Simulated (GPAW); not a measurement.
Runs of GPAW 26.7.0 on Cl. The structure is orthorhombic, space group Cmce (No. 64). Conventional cell: a = 6.290 Å, b = 4.500 Å, c = 8.210 Å, α = 90.00°, β = 90.00°, γ = 90.00°. Cl (site symmetry m) is surrounded by 1 Cl at 2.02 Å. 

```tsv
task	level	potentials or basis	cell	k mesh	cutoff (eV)	optimizer	fmax	max steps	convergence	band path	grid spacing	gap on the mesh (eV)	pressure (GPa)	V0 of scaled cells (Å³/atom)	relaxed volume (Å³/atom)	B0 (GPa)	largest force (eV/Å)
relaxation of cell and atoms	PBEsol+D3(BJ)	PAW data sets generated in the run's folder for this functional, pw	relaxed	5 × 5 × 3	600	BFGS	0.02 eV/Å	60	density=1e-05 forces=0.0001	-	-	2.01	0.0	-	23.63	-	0.02
band structure	PBE	GPAW PAW data sets (gpaw-data 1.2.1), pw	as given	5 × 5 × 3	600	-	-	-	-	GXSRAZGYX1A1TY,ZT	-	2.49	0.7	-	-	-	0.14
equation of state	PBE	GPAW PAW data sets (gpaw-data 1.2.1), fd	as given	5 × 5 × 3	-	-	-	-	-	-	0.16 Å	-	-	29.72	-	27	-
relaxation of cell and atoms	RPBE+D4	the program's PAW data sets (release 1.2.1) made for this functional, pw	relaxed	5 × 5 × 3	600	BFGS	0.02 eV/Å	40	-	-	-	(c)	0.0	-	(b)	-	0.01
equation of state	PBEsol	PAW data sets generated in the run's folder for this functional, pw	as given	7 × 7 × 4	600	-	-	-	-	-	-	-	-	28.29	-	(a)	-
```

Alike in all rows: no spin polarisation; smearing fermi-dirac 0.05 eV.

Q: Estimate the missing entries.

A: (a) 29; (b) 27.44; (c) 2.36.

Caveats: the real-space grid changes only in steps as the cell moves (some runs); an odd mesh through Γ misses points on the zone boundary, where band edges often lie (some runs); the cell was scaled at fixed shape and fractional positions, which overstates the stiffness of a crystal with free parameters, most of all of layers and chains (some runs); the volume moved by over 15 % at a fixed basis, so the end points are rough (some runs); the real-space grid adds noise to forces (some runs).

Not every run made on this cell is shown here.

Wall time of the runs with 4 atoms in the input: PBEsol equation of state, 62 s on 4 MPI ranks; PBE band structure, 90 s on one thread; PBEsol+D3(BJ) cell relaxation, 8.2 min on one thread; RPBE+D4 cell relaxation, 12 min on one thread; PBE equation of state, 17 min on one thread. They ran on various AMD EPYC, Arm Neoverse and Intel Xeon processors. Each time covers all that its run computed. The hosts were shared, so the times are rough.
